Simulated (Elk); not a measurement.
MgO:

```
Mg O
1.0
     2.93802    0.00000    0.00000
    -1.46901    2.54440    0.00000
     0.00000    0.00000    2.67968
Mg O
1 1
Direct
  0.00000 0.00000 0.00000
  0.33333 0.66667 0.50000
```

Measurements of this composition are mostly on another form, of space group No. 225.

Base run:

| Quantity | Value |
| --- | --- |
| Program | Elk 11.2.3 (patched build) |
| Functional | PBEsol |
| Potentials or basis | APW+lo |
| rgkmax | 8 |
| k mesh | 10 × 10 × 10 |
| Occupations | fermi-dirac, width 0.05 eV |
| Spin | no spin polarisation |

Its results: band gap on the k mesh 2.94 eV, indirect (least direct gap 3.34 eV).

Question: The run is repeated on the same cell with these changes: functional from PBEsol to TB-mBJ. What comes out?

Answer: Band gap on the k mesh 5.42 eV, indirect (least direct gap 5.76 eV).

Caveats: this is a model potential without an energy functional, so only levels have meaning (some runs).

Wall times with 2 atoms in the input: PBEsol band structure, 58 s; TB-mBJ band structure, 4.8 min. They ran on 2 threads of Arm Neoverse V1. Launch command: `OMP_NUM_THREADS=2 elk`. Each time covers all that its run computed. The hosts were shared with other jobs.
